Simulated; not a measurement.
Method: DFT PBE+D3(BJ), scalar-relativistic, plane waves, PAW. All cells share a 420 eV cutoff and Γ-centred k meshes spaced at most about 0.3 Å⁻¹ (about 0.25 or finer for metals, 2π included). No spin polarisation.

Temperature and zero-point effects are left out.

Compare these two cells of TaS2, each relaxed at this level.

A.

Space group P6_3/mmc (No. 194). a = 3.301 Å, b = 3.301 Å, c = 11.742 Å, α = 90.00°, β = 90.00°, γ = 120.00°
| atom | site | symmetry | x | y | z |
| --- | --- | --- | --- | --- | --- |
| Ta | 2b | -6m2 | 0.0000 | 0.0000 | 0.2500 |
| S | 4f | 3m. | 0.3333 | 0.6667 | 0.6166 |

B.

Space group R3m:H (No. 160). a = 3.316 Å, b = 3.316 Å, c = 34.900 Å, α = 90.00°, β = 90.00°, γ = 120.00°
```
atom  site  symmetry       x       y       z
  Ta    3a        3m  0.6667  0.3333  0.2503
  Ta    3a        3m  0.0000  0.0000  0.0827
   S    3a        3m  0.3333  0.6667  0.2947
   S    3a        3m  0.3333  0.6667  0.1274
   S    3a        3m  0.0000  0.0000  0.2060
   S    3a        3m  0.3333  0.6667  0.0382
```

Problem. Which is lower in energy, and by how much?

Solution. They are level within the accuracy (3 meV/atom apart, with A the lower in these runs). A has space group P6_3/mmc (No. 194), 18.5 Å³/atom and no gap on its mesh; B has space group R3m (No. 160), 18.5 Å³/atom and no gap. In A, Ta has 6 S at 2.47 Å; S is surrounded by 3 Ta at 2.47 Å. In B, Ta on its first site is surrounded by 6 S at 2.46 Å; Ta on its second site is surrounded by 6 S at 2.47 Å; S on its first site is surrounded by 3 Ta at 2.46 Å; 3 more sites not described. Origin: A and B, each reached from a Materials Project cell.

For metals, differences of a few meV/atom aren't resolved. These runs have no spin–orbit coupling, which can matter for Ta.
